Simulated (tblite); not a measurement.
# How the settings of tblite move a run on LuF3

Simulated with tblite 0.8.0. This is a test of settings. The cell began as a database structure and was relaxed with r2SCAN in plane waves (unnamed code). All runs are without spin polarisation.

Space group P-3m1 (No. 164), trigonal; conventional cell a = 3.866 Å, c = 4.268 Å, 13.81 Å³ an atom. Lu has 8 F at 2.13–2.28 Å; F has 3 Lu at 2.28 Å; F has 2 Lu at 2.13 Å.

The base run uses GFN2-xTB on a cluster of 72 atoms.

```python
import json
from ase import Atoms
from ase.build import make_supercell
from ase.units import Bohr, GPa, Hartree
from tblite.interface import Calculator

atoms = Atoms(['Lu', 'F', 'F', 'F'],
              cell=[[3.86596608, 0.0, 0.0], [-1.93298304, 3.34802483, 0.0], [0.0, 0.0, 4.26753884]],
              scaled_positions=[[0.0, 0.0, 0.5], [0.333333333, 0.666666667, 0.60951444], [0.666666667, 0.333333333, 0.39048556], [0.0, 0.0, 0.0]],
              pbc=True)
cluster = make_supercell(atoms, [[3, 0, 0], [0, 3, 0], [0, 0, 2]])
calc = Calculator('GFN2-xTB', cluster.numbers, cluster.positions / Bohr, lattice=cluster.cell[:] / Bohr, periodic=cluster.pbc)
calc.set('temperature', 0.02 / Hartree)
calc.set('max-iter', 150)
res = calc.singlepoint()
levels = res.get('orbital-energies') * Hartree
nv = round(res.get('orbital-occupations').sum() / 2)
cells = len(cluster) // len(atoms)
out = {'energy_per_cell': res.get('energy') * Hartree / cells, 'homo': levels[nv - 1], 'lumo': levels[nv],
       'stress': (-res.get('virial') * Hartree / cluster.get_volume() / GPa).tolist(), 'charges': res.get('charges')[:len(atoms)].tolist(), 'electrons': 2 * nv / cells}
json.dump(out, open('results.json', 'w'))
for key, value in out.items():
    print(key, value)
```

Command: `python run.py`. It took 7.7 s on 1 thread of Arm Neoverse V1, on a shared host, peak memory 0.11 GiB.

It converged with a gap of 2.38 eV and a pressure of 8.94 GPa (positive in compression). xTB was fitted to molecules, so gaps, charges and pressures of solids can be far off.

Each further run moved one setting: method (Hamiltonian); temperature (electronic temperature in eV); mixer-damping (damping of the charge mixer); max-iter (limit on cycles); cluster (size of the cluster in conventional cells). Changes are from the base run, which isn't itself converged in every setting; energies of another Hamiltonian, functional, basis or charge aren't compared, and those at a high electronic temperature are mostly its entropy term.

| setting | how it ended | gap change (eV) | energy change (meV/atom) | pressure change (GPa) | time (s) |
| --- | --- | --- | --- | --- | --- |
| method = IPEA1-xTB | converged | 0.90 | – | -53.11 | 5.5 |
| temperature = 0.001 | converged | 0.00 | 0.0 | 0.00 | 7.7 |
| mixer-damping = 0.7 | converged | 0.00 | 0.0 | 0.00 | 8 |
| max-iter = 2 (poor on purpose) | not converged | – | – | – | 7.5 |
| cluster = 1x1x1 (poor on purpose) | converged | -0.51 | 1363.2 | -15.35 | 1.2 |

temperature = 0.001 changes nothing that matters here. mixer-damping = 0.7 changes nothing that matters here. With max-iter = 2 the cycle ended unconverged.

The end of the log, shortened, for max-iter = 2:

```
------------------------------------------------------------
  cycle        total energy    energy error   density error
------------------------------------------------------------
      1     -272.9728724188  -2.7307351E+02   3.1248359E-01
      2     -278.6828260477  -5.7099536E+00   1.2937244E-01
------------------------------------------------------------
 total:                                   6.771 sec
tblite.exceptions.TBLiteRuntimeError: SCF not converged in 2 cycles
```

Spin-orbit coupling is left out.
